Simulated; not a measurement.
Write the native input for the program that does the following.

| Quantity | Value |
| --- | --- |
| Task | band structure |
| Functional | PBE |
| Potentials or basis | built-in PAW earlier set |
| Cutoff | 640 eV (not typed: the program's choice for these potentials) |
| k mesh | 7 × 7 × 7 |
| Occupations | fermi-dirac, width 0.05 eV |
| Spin | no spin polarisation |
| Path | [["G", "X", "W", "K", "G", "L", "U", "W", "L", "K"], ["U", "X"]] |
| Points for each segment of the path | 14 |

Sn2Pt:

```
Pt Sn
1.0
     0.00000    3.21250    3.21250
     3.21250    0.00000    3.21250
     3.21250    3.21250    0.00000
Pt Sn
1 2
Cartesian
  0.0000 0.0000 0.0000
  4.8187 4.8187 4.8187
  1.6062 1.6062 1.6062
```

These files were run (other wordings do the same):

input.yaml

```yaml
crystal:
  lattice:
    - [0.0, 3.2125, 3.2125]
    - [3.2125, 0.0, 3.2125]
    - [3.2125, 3.2125, 0.0]
  atoms:
    - { symbol: Pt, position: [0.0, 0.0, 0.0] }
    - { symbol: Sn, position: [0.75, 0.75, 0.75] }
    - { symbol: Sn, position: [0.25, 0.25, 0.25] }
hamiltonian:
  xc: pbe
  pseudopotentials: { kind: paw, source: dft }
kpoints:
  mp_grid: { grid: [7, 7, 7] }
  band_path:
    path:
      - [[0.0, 0.0, 0.0], [0.5, 0.0, 0.5], [0.5, 0.25, 0.75], [0.375, 0.375, 0.75], [0.0, 0.0, 0.0], [0.5, 0.5, 0.5], [0.625, 0.25, 0.625], [0.5, 0.25, 0.75], [0.5, 0.5, 0.5], [0.375, 0.375, 0.75]]
      - [[0.625, 0.25, 0.625], [0.5, 0.0, 0.5]]
    npoints: 14
scf:
  occupations: { method: fermi_dirac, width: 0.05 }
  n_extra_bands: 7
output:
  forces: true
  stress: true
  eigenvalues: true
  fatbands: false
```

Potentials or basis: built-in PAW earlier set.

Launch:

```bash
$ dft run input.yaml --threads 2 --pin off --max-ram 5632MiB --backend cpu --events-out ev --progress --plain --runs-dir out
```

Results of the run:

```yaml
Pressure: 6.5 GPa
Band_gap_on_the_k_mesh: none (metal or under the smearing width)
```

Caveat: spin-orbit coupling is left out, which moves the levels of the heavy elements.

Wall time 7.5 s on 2 threads of Arm Neoverse V2, with other jobs on the host, peak memory 0.54 GiB.
